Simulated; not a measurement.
A plane-wave DFT run (scalar-relativistic PAW potentials unless the input names others): input and command.

```yaml
crystal:
  lattice:
    - [0.0, -4.827704997, 0.0]
    - [0.0, 0.0, -3.2379909379]
    - [11.1554099939, 0.0, 0.0]
  atoms:
    - { symbol: Sn, position: [1.0, 0.0, 0.6073034004] }
    - { symbol: Sn, position: [1.0, 0.0, 0.1745353534] }
    - { symbol: Sn, position: [0.5, 0.5, 0.8236874239] }
    - { symbol: Sn, position: [0.5, 0.5, 0.3909193769] }
    - { symbol: O, position: [0.6933949136, 0.0, 0.7399922849] }
    - { symbol: O, position: [0.6933949136, 0.0, 0.3072242378] }
    - { symbol: O, position: [0.1933949136, 0.5, 0.6909985395] }
    - { symbol: O, position: [0.1933949136, 0.5, 0.2582304924] }
    - { symbol: O, position: [0.3066050864, 0.0, 0.0418464689] }
    - { symbol: O, position: [0.3066050864, 0.0, 0.474614516] }
    - { symbol: O, position: [0.8066050864, 0.5, 0.0908402143] }
    - { symbol: O, position: [0.8066050864, 0.5, 0.5236082613] }
basis:
  ecutwfc: "30 meV"
kpoints:
  mp_grid: { grid: [6, 8, 3] }
hamiltonian:
  xc: pbe
scf:
  occupations: { method: gaussian, width: 0.05 }
  max_iter: 100
output:
  forces: true
  eigenvalues: true
  stress: true
```

```bash
dft run input.yaml --threads 2 --pin off --max-ram 5120MiB --backend cpu --events-out ev --progress --plain --runs-dir out
```

Q: Will this input run?

A: The program refuses it, because of a cutoff in the wrong unit (basis.ecutwfc: 420 → "30 meV"). With the sound run's settings it is accepted.

Abridged log:
```
Error: inconsistent input (basis.ecutwfc, kpoints): the smallest per-k basis holds n_pw = 0 plane waves (k-point 1, counted from 0 among those solved) but the deck needs at least 53 band(s) per channel, and no run solves more bands than the smallest per-k basis has plane waves; raise basis.ecutwfc until the smallest per-k basis, which caps the automatic band count, holds at least 53 plane waves
```